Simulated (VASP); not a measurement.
# Li2Se (Fm-3m) in VASP: further runs

Aim: see how the results for Li2Se move with the level of theory and the settings. Levels: PBE, LDA, PBEsol. Tasks: relaxation of cell and atoms, single point.

All numbers are computed with VASP 6.6.1; they aren't measurements. Logs are shortened: lines on timing, memory, paths and dates and some standing lists are left out, and cuts for length are marked.

## (1) The structure

It takes space group Fm-3m (No. 225, cubic). Conventional cell: a = 6.005 Å, b = 6.005 Å, c = 6.005 Å, α = 90.00°, β = 90.00°, γ = 90.00°. Se (site symmetry m-3m) has 8 Li at 2.60 Å as nearest neighbours. Li (site symmetry -43m) has 4 Se at 2.60 Å as nearest neighbours.

## (2) Relaxation of cell and atoms, PBE

The input, INCAR:

```
SYSTEM = Li2Se
ALGO = Normal
EDIFF = 1E-6
EDIFFG = -0.005
ENCUT = 600
GGA = PE
IBRION = 2
ISIF = 3
ISMEAR = -1
LASPH = .TRUE.
LCHARG = .FALSE.
LREAL = .FALSE.
LWAVE = .FALSE.
NELM = 100
NSW = 40
PREC = Accurate
SIGMA = 0.05
```

The input, KPOINTS:

```
k-points
0
G
  8 8 8
  0 0 0
```

The input, POSCAR:

```
Li2Se
1.0
    0.0000000000      3.0025000000      3.0025000000
    3.0025000000      0.0000000000      3.0025000000
    3.0025000000      3.0025000000      0.0000000000
Se Li
1 2
Direct
    0.0000000000      0.0000000000      0.0000000000
    0.7500000000      0.7500000000      0.7500000000
    0.2500000000      0.2500000000      0.2500000000
```

Potentials or basis: VASP PAW PBE potentials, release 64 (Se, Li_sv).

Run with:

```
cat potpaw_PBE.64/Se/POTCAR potpaw_PBE.64/Li_sv/POTCAR > POTCAR
mpirun -np 1 vasp_std > vasp.out
```

OUTCAR:

```text
SYSTEM = Li2Se
   EDIFF = 1E-6
   EDIFFG = -0.005
   ENCUT = 600
   GGA = PE
   IBRION = 2
   ISIF = 3
   ISMEAR = -1
   LASPH = .TRUE.
   LREAL = .FALSE.
   NELM = 100
   NSW = 40
   PREC = Accurate

 ion  position               nearest neighbor table
   1  0.000  0.000  0.000-   2 2.60   3 2.60   2 2.60   2 2.60   2 2.60   3 2.60   3 2.60   3 2.60

   2  0.750  0.750  0.750-   1 2.60   1 2.60   1 2.60   1 2.60
   3  0.250  0.250  0.250-   1 2.60   1 2.60   1 2.60   1 2.60

  LATTYP: Found a face centered cubic cell.
 ALAT       =     6.0050000000

  Lattice vectors:

 A1 = (   0.0000000000,   3.0025000000,   3.0025000000)
 A2 = (   3.0025000000,   0.0000000000,   3.0025000000)
 A3 = (   3.0025000000,   3.0025000000,   0.0000000000)

Analysis of symmetry for initial positions (statically):
=====================================================================
 Subroutine PRICEL returns:
 Original cell was already a primitive cell.

 Routine SETGRP: Setting up the symmetry group for a
 face centered cubic supercell.

 Subroutine GETGRP returns: Found 48 space group operations
 (whereof 48 operations were pure point group operations)
 out of a pool of 48 trial point group operations.

The static configuration has the point symmetry O_h .

Analysis of symmetry for dynamics (positions and initial velocities):
=====================================================================
 Subroutine PRICEL returns:
 Original cell was already a primitive cell.

 Routine SETGRP: Setting up the symmetry group for a
 face centered cubic supercell.

 Subroutine GETGRP returns: Found 48 space group operations
 (whereof 48 operations were pure point group operations)
 out of a pool of 48 trial point group operations.

The dynamic configuration has the point symmetry O_h .

 Subroutine INISYM returns: Found 48 space group operations
 (whereof 48 operations are pure point group operations),
 and found     1 'primitive' translations

----------------------------------------------------------------------------------------

                                     Primitive cell

  volume of cell :      54.1351

  direct lattice vectors                    reciprocal lattice vectors
     0.000000000  3.002500000  3.002500000    -0.166527893  0.166527893  0.166527893
     3.002500000  0.000000000  3.002500000     0.166527893 -0.166527893  0.166527893
     3.002500000  3.002500000  0.000000000     0.166527893  0.166527893 -0.166527893

  length of vectors
     4.246176221  4.246176221  4.246176221     0.288434772  0.288434772  0.288434772

  position of ions in fractional coordinates (direct lattice)
     0.000000000  0.000000000  0.000000000
     0.750000000  0.750000000  0.750000000
     0.250000000  0.250000000  0.250000000

  ion indices of the primitive-cell ions
   primitive index   ion index
                 1           1
                 2           2
                 3           3

----------------------------------------------------------------------------------------

 KPOINTS: k-points

Automatic generation of k-mesh.
 Grid dimensions read from file:
 generate k-points for:    8    8    8

 Generating k-lattice:

  Cartesian coordinates                     Fractional coordinates (reciprocal lattice)
    -0.020815987  0.020815987  0.020815987     0.125000000  0.000000000  0.000000000
     0.020815987 -0.020815987  0.020815987     0.000000000  0.125000000  0.000000000
     0.020815987  0.020815987 -0.020815987     0.000000000  0.000000000  0.125000000

  Length of vectors
     0.036054347  0.036054347  0.036054347

  Shift w.r.t. Gamma in fractional coordinates (k-lattice)
     0.000000000  0.000000000  0.000000000

 Subroutine IBZKPT returns following result:
 ===========================================

 Found     29 irreducible k-points:

 Following reciprocal coordinates:
            Coordinates               Weight
  0.000000  0.000000  0.000000      1.000000
  0.125000  0.000000  0.000000      8.000000
  0.250000  0.000000  0.000000      8.000000
  0.375000  0.000000  0.000000      8.000000
  0.500000  0.000000  0.000000      4.000000
  0.125000  0.125000  0.000000      6.000000
[... 16 lines left out ...]
  0.500000  0.250000  0.125000     48.000000
 -0.375000  0.250000  0.125000     24.000000
 [... further k-points ...]
   k-points           NKPTS =     29   k-points in BZ     NKDIM =     29   number of bands    NBANDS=     10
   number of dos      NEDOS =    301   number of ions     NIONS =      3
   total plane-waves  NPLWV =  46656
   dimension x,y,z NGX =    36 NGY =   36 NGZ =   36
   dimension x,y,z NGXF=    72 NGYF=   72 NGZF=   72
   ions per type =               1   2
   NGX,Y,Z   is equivalent  to a cutoff of  14.09, 14.09, 14.09 a.u.
   NGXF,Y,Z  is equivalent  to a cutoff of  28.19, 28.19, 28.19 a.u.
 SYSTEM =  Li2Se
   PREC   = accura    normal or accurate (medium, high low for compatibility)
   ISTART =      0    job   : 0-new  1-cont  2-samecut
   ICHARG =      2    charge: 1-file 2-atom 10-const
   ISPIN  =      1    spin polarized calculation?
   LNONCOLLINEAR =      F non collinear calculations
   LSORBIT =      F    spin-orbit coupling
   LASPH  =      T    aspherical Exc in radial PAW
   ENCUT  =  600.0 eV  44.10 Ry    6.64 a.u.   8.48  8.48  8.48*2*pi/ulx,y,z
   NELM   =    100;   NELMIN=  2; NELMDL= -5     # of ELM steps
   EDIFF  = 0.1E-05   stopping-criterion for ELM
   LREAL  =      F    real-space projection
   EDIFFG = -.5E-02   stopping-criterion for IOM
   NSW    =     40    number of steps for IOM
   IBRION =      2    ionic relax: 0-MD 1-quasi-New 2-CG
   NFREE  =      1    steps in history (QN), initial steepest desc. (CG)
   ISIF   =      3    stress and relaxation
   ISYM   =      2    0-nonsym 1-usesym 2-fastsym
   POTIM  = 0.5000    time-step for ionic-motion
   TEBEG  =    0.0;   TEEND  =   0.0 temperature during run
   PSTRESS=    0.0 pullay stress
   NELECT =      12.0000    total number of electrons
   NUPDOWN=      -1.0000    fix difference up-down
   EMIN   =  10.00;   EMAX   =-10.00  energy-range for DOS
   EFERMI =   0.00;   METHOD = LEGACY
   ISMEAR =    -1;   SIGMA  =   0.05  broadening in eV -4-tet -1-fermi 0-gaus
   EFERMI_NEDOS =   21; number of points for ismear=-14 and -15
   IALGO  =     38    algorithm
   IMIX   =      4    mixing-type and parameters
     AMIX     =   0.40;   BMIX     =  1.00
     AMIX_MAG =   1.60;   BMIX_MAG =  1.00
  volume/ion in A,a.u.               =      18.05       121.77
  Fermi-wavevector in a.u.,A,eV,Ry     =   0.990776  1.872296 13.355989  0.981637
  Thomas-Fermi vector in A             =   2.122471
   LORBIT       =      0    0 simple, 1 ext, 2 COOP (PROOUT), +10 PAW based schemes
   GGA     = PE    functional components
   LHFCALC =     F    Hartree Fock is set to
   AEXX    =    0.0000 exact exchange contribution
   IVDW    =     0    specifies the selected vdW correction
   LEPSILON=     F    determine dielectric tensor
   LRPA    =     F    only Hartree local field effects (RPA)
 conjugate gradient relaxation of ions
 non-spin polarized calculation
  energy-cutoff  :      600.00
  volume of cell :       54.14
 maximum number of plane-waves:      1832
 NGX is ok and might be reduce to    36
   NGX = 17   NGY = 17   NGZ = 17

 number of electron      11.9999992 magnetization

 Free energy of the ion-electron system (eV)
  ---------------------------------------------------
  ext. energy  EPLUGINS =         0.00000000
  ---------------------------------------------------
  free energy    TOTEN  =       -11.13242287 eV

  energy without entropy =      -11.13242287  energy(sigma->0) =      -11.13242287

 E-fermi :   2.1546     XC(G=0):  -8.2617

 val. band max:        0.9966408207   @ k =   0.0000   0.0000   0.0000
 cond. band min:       3.9703909719   @ k =   0.5000   0.5000   0.0000
 fundamental gap:      2.9737501513
 Fermi energy:         2.1546187102

 k-point     1 :       0.0000    0.0000    0.0000
  band No.  band energies     occupation
      1     -43.7223      2.00000
      2     -43.6986      2.00000
      3     -10.3908      2.00000
      4       0.9966      2.00000
      5       0.9966      2.00000
      6       0.9966      2.00000
      7       4.3856      0.00000
      8       6.6151      0.00000
      9       6.6151      0.00000
     10       6.6151      0.00000

 k-point     2 :       0.1250    0.0000    0.0000
  band No.  band energies     occupation
      1     -43.7214      2.00000
      2     -43.6996      2.00000
      3     -10.3425      2.00000
      4       0.3461      2.00000
      5       0.9046      2.00000
      6       0.9046      2.00000
      7       4.8744      0.00000
      8       6.8437      0.00000
      9       6.8437      0.00000
     10       6.9791      0.00000

 k-point     3 :       0.2500    0.0000    0.0000
  band No.  band energies     occupation
      1     -43.7187      2.00000
      2     -43.7019      2.00000
      3     -10.2194      2.00000
      4      -0.7575      2.00000
      5       0.7070      2.00000
      6       0.7070      2.00000
      7       5.5248      0.00000
      8       7.1559      0.00000
      9       7.1559      0.00000
     10       7.8781      0.00000
[... 248 lines left out ...]
 k-point    23 :       0.5000    0.2500    0.1250
  band No.  band energies     occupation
      1     -43.7136      2.00000
      2     -43.7064      2.00000
      3     -10.0176      2.00000
      4      -1.3926      2.00000
      5      -0.2759      2.00000
      6       0.2114      2.00000
      7       6.1804      0.00000
      8       6.9862      0.00000
      9       8.2387      0.00000
     10       8.7524      0.00000

 k-point    24 :      -0.3750    0.2500    0.1250
  band No.  band energies     occupation
      1     -43.7100      2.00000
      2     -43.7100      2.00000
      3      -9.9703      2.00000
      4      -1.6093      2.00000
      5      -0.3076      2.00000
      6       0.0688      2.00000
      7       6.4027      0.00000
      8       6.7556      0.00000
      9       8.6371      0.00000
     10       9.3622      0.00000

 [... further k-points ...]

------------------------ aborting loop because EDIFF is reached ----------------------------------------

  FORCE on cell =-STRESS in cart. coord.  units (eV):
  Direction    XX          YY          ZZ          XY          YZ          ZX
  --------------------------------------------------------------------------------------
  -------------------------------------------------------------------------------------
  Total       -0.0127727     -0.0127727     -0.0127727     -0.0000000      0.0000000     -0.0000000
  in kB       -0.3780199     -0.3780199     -0.3780199     -0.0000000      0.0000000     -0.0000000
  external PRESSURE =      -0.3780199 kB  Pullay stress =       0.0000000 kB

 VOLUME and BASIS-vectors are now :
 -----------------------------------------------------------------------------
  energy-cutoff  :      600.00
  volume of cell :       54.14
      direct lattice vectors                 reciprocal lattice vectors
     0.000000000  3.002500000  3.002500000    -0.166527893  0.166527893  0.166527893
     3.002500000  0.000000000  3.002500000     0.166527893 -0.166527893  0.166527893
     3.002500000  3.002500000  0.000000000     0.166527893  0.166527893 -0.166527893

 POSITION                                       TOTAL-FORCE (eV/Angst)
 -----------------------------------------------------------------------------------
      0.00000      0.00000      0.00000        -0.000000      0.000000     -0.000000
      4.50375      4.50375      4.50375         0.000000      0.000000      0.000000
      1.50125      1.50125      1.50125        -0.000000     -0.000000      0.000000
 -----------------------------------------------------------------------------------
    total drift:                                0.000000      0.000000      0.000000

  FREE ENERGIE OF THE ION-ELECTRON SYSTEM (eV)
  ---------------------------------------------------
  free  energy   TOTEN  =       -11.1324228680 eV

  energy  without entropy=      -11.1324228680  energy(sigma->0) =      -11.13242287

 reached required accuracy - stopping structural energy minimisation
```

Wall time 11 s (1 thread of Intel Xeon 6975P-C (Granite Rapids), shared host); peak memory 0.19 GiB.

Results:

```yaml
Free_energy: -11.1324 eV
Pressure_after_relaxing: 0.0 GPa
Band_gap_on_the_k_mesh: 2.97 eV, indirect (least direct gap 3.39 eV)
```

Final structure:
```yaml
crystal:
  lattice:
    - [0.00000, 3.00250, 3.00250]
    - [3.00250, 0.00000, 3.00250]
    - [3.00250, 3.00250, 0.00000]
  atoms:
    - { symbol: Se, position: [0.00000, 0.00000, 0.00000] }
    - { symbol: Li, position: [0.75000, 0.75000, 0.75000] }
    - { symbol: Li, position: [0.25000, 0.25000, 0.25000] }
```

Levels at points of the mesh, in eV from the valence-band top:
```tsv
k point	band 3	band 4	band 5	band 6	band 7	band 8	band 9	band 10
(0.00, 0.00, 0.00)	-11.39	0.00	0.00	0.00	3.39	5.62	5.62	5.62
(0.50, 0.00, 0.00)	-11.02	-2.90	-0.53	-0.53	5.11	5.96	5.96	7.94
(0.50, 0.50, 0.00)	-10.91	-2.27	-1.44	-1.44	2.97	6.18	10.31	10.31
```

Caveat: the cutoff is under 1.25 times the usual one of these potentials, so pressure, stress and relaxed cells hold a basis-set (Pulay) error; the relaxation stopped at its first step, so nothing moved.

## (3) Relaxation of cell and atoms, LDA

The input, INCAR:

```
PREC = Accurate ; ENCUT = 600
EDIFF = 1E-7 ; ISMEAR = -1
SIGMA = 0.05 ; LREAL = False
LASPH = True ; NELM = 60
ALGO = Fast ; ISIF = 3
LWAVE = False ; LCHARG = False
GGA = CA ; IBRION = 2
NSW = 60 ; EDIFFG = -0.01
```

The input, KPOINTS:

```
Automatic mesh
0
Gamma
  8 8 8
```

POSCAR is that of step 2.

Potentials or basis: VASP PAW LDA potentials, release 64 (Se, Li_sv).

Run with:

```
cat potpaw_LDA.64/Se/POTCAR potpaw_LDA.64/Li_sv/POTCAR > POTCAR
mpirun -np 1 vasp_std > vasp.out
```

Run time: 42 s. Hardware: 1 thread of Intel Xeon 6975P-C (Granite Rapids), shared host; peak memory 0.18 GiB.

The run converged. Its results:

- Free energy: -12.1831 eV
- Relaxed volume: 16.65 Å³/atom
- Relaxed cell: a = 4.134 Å, b = 4.134 Å, c = 4.134 Å, α = 60.00°, β = 60.00°, γ = 60.00°
- Space group after relaxing (to 0.05 Å): Fm-3m (No. 225)
- Energy gained by relaxing: 12.2 meV/atom
- Ionic steps: 4
- Pressure after relaxing: 0.0 GPa
- Band gap on the k mesh: 2.74 eV, indirect (least direct gap 3.56 eV)

Step by step:
| step | energy change (eV) | largest force (eV/Å) | pressure (GPa) | volume (Å³) |
| --- | --- | --- | --- | --- |
| 1 | 0.0000 | 0.0000 | -2.63 | 54.14 |
| 2 | -0.0285 | 0.0000 | -1.32 | 51.85 |
| 3 | -0.0364 | 0.0000 | -0.11 | 50.11 |
| 4 | -0.0365 | 0.0000 | 0.01 | 49.96 |

Final structure:
```xyz
3
Lattice="0.0000 2.9233 2.9233 2.9233 0.0000 2.9233 2.9233 2.9233 0.0000" Properties=species:S:1:pos:R:3 pbc="T T T"
Se    2.9233    5.8465    2.9233
Li    4.3849    4.3849    4.3849
Li    1.4616    1.4616    1.4616
```

Levels at points of the mesh, in eV from the valence-band top:
```csv
k point,band 3,band 4,band 5,band 6,band 7,band 8,band 9,band 10
"(0.00, 0.00, 0.00)",-11.64,0.00,0.00,0.00,3.56,5.50,5.50,5.50
"(0.50, 0.00, 0.00)",-11.22,-3.22,-0.60,-0.60,5.31,5.85,5.85,8.11
"(0.50, 0.50, 0.00)",-11.09,-2.47,-1.64,-1.64,2.74,6.32,10.65,10.65
```

Caveat: the cutoff is under 1.25 times the usual one of these potentials, so pressure, stress and relaxed cells hold a basis-set (Pulay) error. A k mesh can miss the band edges.

## (4) Relaxation of cell and atoms, PBEsol

The input, INCAR:

```
SYSTEM = Li2Se
PREC = Accurate ; ENCUT = 600
EDIFF = 1E-6 ; ISMEAR = -1
SIGMA = 0.05 ; LREAL = .FALSE.
LASPH = .TRUE. ; NELM = 60
ALGO = Fast ; ISIF = 3
LWAVE = .FALSE. ; LCHARG = .FALSE.
GGA = PS ; IBRION = 2
NSW = 40 ; EDIFFG = -0.02
```

The input, KPOINTS:

```
regular mesh
0
G
  8 8 8
  0 0 0
```

POSCAR is that of step 3.

Potentials or basis: VASP PAW PBE potentials, release 64 (Se, Li_sv).

Run with:

```
cat potpaw_PBE.64/Se/POTCAR potpaw_PBE.64/Li_sv/POTCAR > POTCAR
mpirun -np 1 vasp_std > vasp.out
```

Wall time 30 s (1 thread of Intel Xeon 6975P-C (Granite Rapids), shared host); peak memory 0.22 GiB.

It converged, with:

```
Free energy                            : -11.5619 eV
Relaxed volume                         : 17.52 Å³/atom
Relaxed cell                           : a = 4.204 Å, b = 4.204 Å, c = 4.204 Å, α = 60.00°, β = 60.00°, γ = 60.00°
Space group after relaxing (to 0.05 Å) : Fm-3m (No. 225)
Energy gained by relaxing              : 1.7 meV/atom
Ionic steps                            : 3
Pressure after relaxing                : 0.0 GPa
Band gap on the k mesh                 : 2.81 eV, indirect (least direct gap 3.37 eV)
```

Step by step:
```tsv
step	energy change (eV)	largest force (eV/Å)	pressure (GPa)	volume (Å³)
1	0.0000	0.0000	-1.01	54.14
2	-0.0041	0.0000	-0.47	53.25
3	-0.0052	0.0000	-0.02	52.55
```

Final structure:
```xyz
3
Lattice="0.0000 2.9730 2.9730 2.9730 0.0000 2.9730 2.9730 2.9730 0.0000" Properties=species:S:1:pos:R:3 pbc="T T T"
Se    0.0000    0.0000    0.0000
Li    4.4595    4.4595    4.4595
Li    1.4865    1.4865    1.4865
```

Levels at points of the mesh, in eV from the valence-band top:
```tsv
k point	band 2	band 3	band 4	band 5	band 6	band 7	band 8	band 9	band 10
(0.00, 0.00, 0.00)	-43.95	-11.49	0.00	0.00	0.00	3.37	5.58	5.58	5.58
(0.50, 0.00, 0.00)	-43.96	-11.10	-3.04	-0.55	-0.55	5.15	5.90	5.90	7.90
(0.50, 0.50, 0.00)	-43.96	-10.98	-2.36	-1.51	-1.51	2.81	6.21	10.41	10.41
```

Caveat: the cutoff is under 1.25 times the usual one of these potentials, so pressure, stress and relaxed cells hold a basis-set (Pulay) error; the PAW data sets were made with another functional, which shifts forces and pressure a little. A k mesh can miss the band edges.

## (5) Single point, PBE

The input, INCAR:

```
PREC = Accurate
ENCUT = 520
EDIFF = 1E-6
ISMEAR = 0
SIGMA = 0.012
LREAL = False
LASPH = True
NELM = 60
ALGO = Normal
ISIF = 2
LWAVE = False
LCHARG = False
GGA = PE
NBANDS = 13
```

The input, KPOINTS:

```
Automatic mesh
0
Gamma
  8 8 8
```

POSCAR is that of step 4.

Run with:

```
cat potpaw_PBE.64/Se/POTCAR potpaw_PBE.64/Li_sv/POTCAR > POTCAR
mpirun -np 1 vasp_std > vasp.out
```

It took 20 s on 1 thread of Intel Xeon Platinum 8259CL at 2.50GHz (Skylake/Cascade Lake), shared host; peak memory 0.17 GiB.

Results (log left out):

```
Free energy            : -11.1330 eV
Band gap on the k mesh : 2.97 eV, indirect (least direct gap 3.39 eV)
```

Levels at points of the mesh, in eV from the valence-band top:
```tsv
k point	band 4	band 5	band 6	band 7	band 8	band 9
(0.00, 0.00, 0.00)	0.00	0.00	0.00	3.39	5.62	5.62
(0.50, 0.00, 0.00)	-2.90	-0.53	-0.53	5.11	5.96	5.96
(0.50, 0.50, 0.00)	-2.27	-1.44	-1.44	2.97	6.18	10.31
```

Caveat: the cutoff is under 1.25 times the usual one of these potentials, so pressure, stress and relaxed cells hold a basis-set (Pulay) error. A k mesh can miss the band edges.

## (6) Overview

```tsv
task	level	potentials or basis	cell	cutoff (eV)	smearing	gap on the mesh (eV)	pressure (GPa)	relaxed volume (Å³/atom)
relaxation of cell and atoms	PBE	VASP PAW PBE potentials, release 64 (Se, Li_sv)	relaxed	600	fermi-dirac 0.05 eV	2.97	0.0	-
relaxation of cell and atoms	LDA	VASP PAW LDA potentials, release 64 (Se, Li_sv)	relaxed	600	fermi-dirac 0.05 eV	2.74	0.0	16.65
relaxation of cell and atoms	PBEsol	VASP PAW PBE potentials, release 64 (Se, Li_sv)	relaxed	600	fermi-dirac 0.05 eV	2.81	0.0	17.52
single point	PBE	VASP PAW PBE potentials, release 64 (Se, Li_sv)	as given	520	gaussian 0.012 eV	2.97	-	-
```

Alike in all rows: no spin polarisation; k mesh 8 × 8 × 8.

Caveats: the cutoff is under 1.25 times the usual one of these potentials, so pressure, stress and relaxed cells hold a basis-set (Pulay) error; the relaxation stopped at its first step, so nothing moved (some runs); the PAW data sets were made with another functional, which shifts forces and pressure a little (some runs).

Total energies depend on the potentials used, so only differences within one code and one set of settings carry meaning.
